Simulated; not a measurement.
CuO (Tenorite):

```
Cu O
1.0
     2.34185   -1.71130    0.00000
     2.34185    1.71130    0.00000
    -0.85003    0.00000    5.05787
Cu O
2 2
Direct
  0.50000 0.00000 0.50000
  0.00000 0.50000 0.00000
  0.41840 0.58160 0.75000
  0.58160 0.41840 0.25000
```

| Quantity | Value |
| --- | --- |
| Program | unnamed code |
| Task | relaxation of cell and atoms |
| Functional | PBE |
| Dispersion | D3(BJ) |
| Potentials or basis | built-in PAW |
| Cutoff | 420 eV (not typed: the program's choice for these potentials) |
| k mesh | 10 × 10 × 5 |
| Occupations | fermi-dirac, width 0.05 eV |
| Spin | no spin polarisation |

At the start: volume 10.13 Å³/atom.

Task: How do energy, volume and symmetry change on relaxing?

Result: It ends after 22 steps and the volume is 10.90 Å³/atom (+7.5 %); space group P4_2/mmc (No. 131, to 0.05 Å).

Step by step:
| step | energy change (eV) | largest force (eV/Å) | volume (Å³) |
| --- | --- | --- | --- |
| 1 | 0.0000 | 0.2638 | 40.54 |
| 2 | -0.0163 | 0.2335 | 41.10 |
| 3 | -0.0451 | 0.0570 | 41.81 |
| 4 | -0.0498 | 0.0130 | 42.68 |
| 5 | -0.0578 | 0.0008 | 42.48 |
| 6 | -0.0577 | 0.0006 | 42.53 |
| 7 | -0.0871 | 0.0011 | 42.53 |
| 8 | -0.0991 | 0.0104 | 42.95 |
| 9 | -0.1010 | 0.0366 | 43.49 |
| 10 | -0.1026 | 0.0013 | 43.33 |
| 11 | -0.1025 | 0.0003 | 43.34 |
| 12 | -0.1139 | 0.0019 | 43.34 |
| 13 | -0.1172 | 0.0017 | 43.50 |
| 14 | -0.1174 | 0.0002 | 43.55 |
| 15 | -0.1174 | 0.0004 | 43.54 |
| 16 | -0.1174 | 0.0000 | 43.55 |
| 17 | -0.1199 | 0.0005 | 43.55 |
| 18 | -0.1204 | 0.0003 | 43.58 |
| 19 | -0.1204 | 0.0000 | 43.59 |
| 20 | -0.1209 | 0.0001 | 43.59 |
| 21 | -0.1210 | 0.0005 | 43.59 |
| 22 | -0.1210 | 0.0005 | 43.59 |

Final structure:
```xyz
4
Lattice="2.0589 -2.0527 0.1604 2.0589 2.0527 0.1604 -0.4009 0.0000 5.1258" Properties=species:S:1:pos:R:3 pbc="T T T"
Cu    0.8290   -1.0264    2.6431
Cu    1.0295    1.0264    0.0802
O     1.7583    0.0002    4.0048
O     1.9587   -0.0002    1.4419
```

Caveat: the plane-wave basis is chosen anew once the cell has moved, so the energies of steps on either side of that aren't comparable; the pressure holds a Pulay correction of +0.7 GPa for the finite cutoff; the run has no spin polarisation; pairwise dispersion overbinds metals, which lowers pressure and volume.

Cost: a run of the PBE+D3(BJ) cell relaxation behind this (4 atoms in its input) took 1.7 min of wall time on 2 threads of Arm Neoverse V1, with a peak memory of 0.44 GiB. The command was `dft run input.yaml --threads 2 --pin off --max-ram 5120MiB --backend cpu --events-out ev --progress --plain --runs-dir out`. The host was shared, and the program was a development build.
